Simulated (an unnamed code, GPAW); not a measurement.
This is a calculation of Ti2CN for GPAW 26.7.0 (ASE script). The cell comes from a database or a generator and needn't be the stable form of this composition.

Contents of run.py:

```python
from ase import Atoms
from ase.dft.bandgap import bandgap
from ase.io import write
from ase.units import Bohr, GPa
from gpaw import GPAW, PW, setup_paths
from gpaw.elf import elf_from_dft_calculation

setup_paths.insert(0, '.')

atoms = Atoms(['Ti', 'Ti', 'N', 'C'],
              cell=[[1.5136240179, 0.8738912342, 4.9555283065],
                    [-1.5136240179, 0.8738912342, 4.9555283065],
                    [0.0, -1.7477824684, 4.9555283065]],
              scaled_positions=[[0.25076658, 0.25076658, 0.25076658],
                                [0.74923342, 0.74923342, 0.74923342],
                                [0.5, 0.5, 0.5],
                                [0.0, 0.0, 0.0]],
              pbc=True)

calc = GPAW(mode=PW(800),
            xc='PBEsol',
            kpts={'size': (10, 10, 10), 'gamma': True},
            occupations={'name': 'fermi-dirac', 'width': 0.05},
            nbands=32,
            convergence={'density': 1e-05, 'energy': 1e-05},
            maxiter=150,
            txt='gpaw.txt')
atoms.calc = calc
energy = atoms.get_potential_energy()
forces = atoms.get_forces()
stress = atoms.get_stress()
calc.write('gs.gpw')
write('result.traj', atoms)
print(f'Energy: {energy:.6f} eV')
print('Forces (eV/A):')
print(forces.round(4))
print('Stress (GPa):', (stress / GPa).round(3))
print('Fermi level:', round(calc.get_fermi_level(), 4), 'eV')
print(f'Gap: {bandgap(calc)[0]:.4f} eV, direct: {bandgap(calc, direct=True)[0]:.4f} eV')

# fields on the real-space grid
write('density.cube', atoms, data=calc.get_pseudo_density() * Bohr**3)
write('potential.cube', atoms, data=calc.get_electrostatic_potential())
write('elf.cube', atoms, data=elf_from_dft_calculation(calc).data)
```

Potentials or basis: PAW data sets generated in the run's folder for this functional, pw.

The run is started by

```console
$ gpaw-setup -f PBEsol C N Ti
$ OMP_NUM_THREADS=1 python run.py
```

Question: Set up the same calculation for the unnamed code. Potentials or basis there: all-electron LAPW, scalar-relativistic.

Answer: As run (cutoffs and basis follow the program's own potentials, and thresholds, step limits or extra output files can differ):

Contents of input.yaml:

```yaml
crystal:
  lattice:
    - [1.5136240179, 0.8738912342, 4.9555283065]
    - [-1.5136240179, 0.8738912342, 4.9555283065]
    - [0.0, -1.7477824684, 4.9555283065]
  atoms:
    - { symbol: Ti, position: [0.25076658, 0.25076658, 0.25076658] }
    - { symbol: Ti, position: [0.74923342, 0.74923342, 0.74923342] }
    - { symbol: "N", position: [0.5, 0.5, 0.5] }
    - { symbol: C, position: [0.0, 0.0, 0.0] }
kpoints:
  mp_grid: { grid: [10, 10, 10] }
scf:
  occupations: { method: fermi_dirac, width: 0.05 }
hamiltonian:
  xc: pbesol
  pseudopotentials: { kind: all_electron, lapw: { basis_error: 0.001 } }
output:
  forces: true
  stress: true
  eigenvalues: true
  populations: true
```

Potentials or basis: all-electron LAPW, scalar-relativistic.

The run is started by

```console
$ dft run input.yaml --threads 2 --pin off --max-ram 8192MiB --backend cpu --events-out ev --progress --plain --runs-dir out
```

Both were run:

|  | GPAW | unnamed code |
| --- | --- | --- |
| Pressure | -6.0 GPa | -6.8 GPa |
| Largest force | 0.097 eV/Å | 0.103 eV/Å |

Where the unnamed code's input types no cutoff or centring, it takes its own default and a Γ-centred mesh.

Pressure is positive in compression.

Wall times with 4 atoms in the input: PBEsol single point in the unnamed code, 29 s on 2 threads, on Arm Neoverse V2. The hosts were shared, and the unnamed code was a development build.
